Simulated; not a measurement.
Putting H into Hg

Computed with DFT r2SCAN, scalar-relativistic, plane waves, PAW.

Plane waves to 500 eV, a k mesh through Γ of 12×12×6 on the computed 2-atom cell and Gaussian smearing (0.10 eV); no spin polarisation for the host; each changed cell takes a mesh and smearing chosen by its own gap and starts from the host's moments or customary ones, or runs without spin. Cells and atoms are relaxed to the nearest stationary point that keeps the symmetry of their start (forces under 0.02 to 0.04 eV/Å, stress under 0.1 to 0.2 GPa); energies are at zero smearing, without zero-point or thermal terms.

Relaxed host (gap on the mesh 0 eV):

```
Hg
1.0
     3.45362    0.00000    0.00000
    -1.72681    2.99092    0.00000
     0.00000    0.00000    5.46265
Hg
2
Direct
  0.66667 0.33333 0.75000
  0.33333 0.66667 0.25000
```

Cases: (1) 2 H in a 1×1×1 repeat of the cell, at (0.000 0.000 0.000), (0.000 0.000 0.500) in fractions of that repeat, 2.42 Å from the nearest atom of the relaxed host; (2) 4 H in a 1×1×1 repeat of the cell, at (0.667 0.333 0.125), (0.333 0.667 0.875), (0.333 0.667 0.625), (0.667 0.333 0.375) in fractions of that repeat, 2.05 Å from the nearest atom of the relaxed host; (3) 1 H in a 2×2×1 repeat of the cell, at (0.000 0.000 0.000) in fractions of that repeat, 2.42 Å from the nearest atom of the relaxed host; (4) 1 H in a 2×2×1 repeat of the cell, at (0.333 0.167 0.125) in fractions of that repeat, 2.05 Å from the nearest atom of the relaxed host.

Q: Give the energy per H taken from half an H2 molecule (negative: uptake is favourable), the swelling and the final surroundings.

A:
| case | formula | energy per H (eV) | ΔV (%) | principal strains (%) | nearest host atoms of the first H | gap (eV) |
| --- | --- | --- | --- | --- | --- | --- |
| 1 | HgH | 1.53 | +1.2 | +1.7 +1.7 -2.3 | 6 (Hg) from 2.43 Å | 0 |
| 2 | HgH2 | 0.22 | +257.1 | +70.3 +70.3 +23.1 | 4 (Hg) from 2.99 Å | 3.86 |
| 3 | Hg8H | 1.62 | -4.5 | +1.2 -2.9 -2.9 | 6 (Hg) from 2.46 Å | 0 |
| 4 | Hg8H | 0.97 | -2.3 | +1.0 -1.6 -1.6 | 1 (Hg) from 1.72 Å | 0 |

Each ion keeps what symmetry its start has, so a lower place off a symmetric site can be missed, above all for H.

Relaxed structure of case 2, the lowest per ion:

```yaml
crystal:
  lattice:
    - [5.88249, 0.00000, 0.00000]
    - [-2.94125, 5.09439, 0.00000]
    - [0.00000, 0.00000, 6.72369]
  atoms:
    - { symbol: Hg, position: [0.66667, 0.33333, 0.75000] }
    - { symbol: Hg, position: [0.33333, 0.66667, 0.25000] }
    - { symbol: H, position: [0.66667, 0.33333, 0.19461] }
    - { symbol: H, position: [0.33333, 0.66667, 0.80539] }
    - { symbol: H, position: [0.33333, 0.66667, 0.69461] }
    - { symbol: H, position: [0.66667, 0.33333, 0.30539] }
```

Spin-orbit coupling is left out. In HgH2, Hg8H a bond of the host changes by more than 0.6 Å or the volume by a third: the framework has rearranged or swollen or shrunk strongly, and the figure may no longer describe a topotactic step.

This form of Hg, the host, isn't the element's usual structure.

Cost: 5 runs of about 24 core-minutes in all, on Arm Neoverse V2 (shared hosts).